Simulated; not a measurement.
**PH3O4, one structure, two calculations**

Cell: a computed structure from the Materials Project (it need not be an observed phase).

```cif
data_structure
_symmetry_space_group_name_H-M 'P 1'
_symmetry_Int_Tables_number 1
_cell_length_a 5.8960
_cell_length_b 4.9598
_cell_length_c 11.1034
_cell_angle_alpha 90.000
_cell_angle_beta 96.642
_cell_angle_gamma 90.000
_cell_volume 322.52
loop_
_atom_site_label
_atom_site_type_symbol
_atom_site_fract_x
_atom_site_fract_y
_atom_site_fract_z
_atom_site_occupancy
H1 H 0.23728 0.95484 0.01028 1
H2 H 0.76272 0.45484 0.48972 1
H3 H 0.76272 0.04516 0.98972 1
H4 H 0.23728 0.54516 0.51028 1
H5 H 0.85832 0.44452 0.17343 1
H6 H 0.14169 0.94452 0.32657 1
H7 H 0.14169 0.55548 0.82657 1
H8 H 0.85832 0.05548 0.67343 1
H9 H 0.46626 0.60296 0.18191 1
H10 H 0.53374 0.10296 0.31809 1
H11 H 0.53374 0.39704 0.81809 1
H12 H 0.46626 0.89704 0.68191 1
P13 P 0.20365 0.28579 0.14057 1
P14 P 0.79635 0.78579 0.35943 1
P15 P 0.79635 0.71421 0.85943 1
P16 P 0.20365 0.21421 0.64057 1
O17 O 0.27115 0.14805 0.02202 1
O18 O 0.72885 0.64805 0.47798 1
O19 O 0.72885 0.85195 0.97798 1
O20 O 0.27115 0.35195 0.52202 1
O21 O 0.93780 0.31346 0.11967 1
O22 O 0.06220 0.81346 0.38033 1
O23 O 0.06220 0.68654 0.88033 1
O24 O 0.93780 0.18654 0.61967 1
O25 O 0.28709 0.13300 0.25562 1
O26 O 0.71291 0.63300 0.24438 1
O27 O 0.71291 0.86700 0.74438 1
O28 O 0.28709 0.36700 0.75562 1
O29 O 0.30626 0.57533 0.13658 1
O30 O 0.69374 0.07533 0.36342 1
O31 O 0.69374 0.42467 0.86342 1
O32 O 0.30626 0.92467 0.63658 1
```

Atoms are numbered from 1 in the order listed; like atoms form one site, named after its first atom.

First run. Computed with an electronic-structure code: DFT, PBE, plane waves and PAW, scalar-relativistic, 420 eV cutoff, Γ-centred 4×5×2 k-points, Fermi–Dirac smearing 0.02 eV.

| site | atom | V_zz (10²¹ V/m²) | η |
| --- | --- | --- | --- |
| H1 | 1 | 3.64 | 0.08 |
| H5 | 5 | 2.11 | 0.16 |
| H9 | 9 | 2.21 | 0.12 |
| P | 13 | -1.97 | 0.21 |
| O17 | 17 | 13.36 | 0.76 |
| O21 | 21 | 11.79 | 0.80 |
| O25 | 25 | 8.96 | 0.49 |
| O29 | 29 | 11.73 | 0.75 |

Second run. The same atoms and settings, except that the functional is r2SCAN and the cutoff is 500 eV.

Question: What does the second run give?

Answer: 

| site | atom | V_zz | η | change of V_zz |
| --- | --- | --- | --- | --- |
| H1 | 1 | 3.55 | 0.08 | -0.09 |
| H5 | 5 | 2.00 | 0.17 | -0.11 |
| H9 | 9 | 2.11 | 0.13 | -0.10 |
| P | 13 | -2.10 | 0.21 | -0.13 |
| O17 | 17 | 13.58 | 0.77 | +0.22 |
| O21 | 21 | 11.99 | 0.80 | +0.20 |
| O25 | 25 | 9.10 | 0.47 | +0.14 |
| O29 | 29 | 11.91 | 0.76 | +0.18 |

The largest change of V_zz is on O17, from 13.36 to 13.58. In per cent, |V_zz| changes by -5 to -3 on H, +7 on P, +2 on O (all sites that start above 0.5).

For the first run: The largest force is 0.3 eV/Å, so the atoms aren't at the calculated equilibrium and relaxing them would move these values.
For the second run: The largest force is 0.7 eV/Å, so the atoms aren't at the calculated equilibrium and relaxing them would move these values.

Of two timed runs behind this (inputs of 32 atoms), the shorter took 66 s of wall time and the longer 2.1 min, on one thread of Arm Neoverse V1. Launch command: `dft run input.yaml --threads 1 --pin off --max-ram 2560MiB --backend cpu --events-out ev --progress --plain --runs-dir out`. The hosts were shared with other jobs. The program was a development build.
